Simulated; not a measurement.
## AgB2: strain energy, fitted

AgB2, P6/mmm, a = 3.022 Å, c = 4.058 Å. The structure is a COD entry; whether it is the stable form wasn't checked. The program: PBE, PAW, 420 eV, Γ-centred 18×18×10 mesh on 3 atoms, Gaussian smearing 0.10 eV; no spin polarisation. Series: uniaxial strain along c, with a, b and atoms relaxed; x is the strain in per cent. y is the free energy over the unstrained cell, V0 = 10.700 Å³/atom.

| x (%) | y (meV/atom) |
| --- | --- |
| -3.0 | 5.64 |
| -2.0 | 2.45 |
| -1.0 | ? |
| 0.0 | 0.00 |
| 1.0 | 0.59 |
| 2.0 | 2.33 |
| 3.0 | 5.14 |

Question: Fit y = c2 x² + c3 x³ to the other rows, turn c2 into a modulus, and predict the missing energy.

Answer: Least squares on the rows shown. y = 0.5987 x² − 0.009117 x³. In eV per unit strain² c2 is 5.987; this is Young's modulus along the axis (E = ½ Y V0 ε²): 2 × 5.987 × 160.2 / (10.700) = 179 GPa. At x = -1.0 the fit asked for gives 0.61 meV/atom. The run gave 0.60 meV/atom, so the fit is 0.01 meV/atom too high, within twice the rms miss on the fitted rows (0.009 meV/atom).

Wall times with 3 atoms in the input, where recorded: PBE single point, 7.2 s; PBE cell relaxation (6 runs), 74 to 76 s each. They ran on one thread (processor not recorded). The times give a sense of scale, and aren't a controlled comparison. The program was a development build.
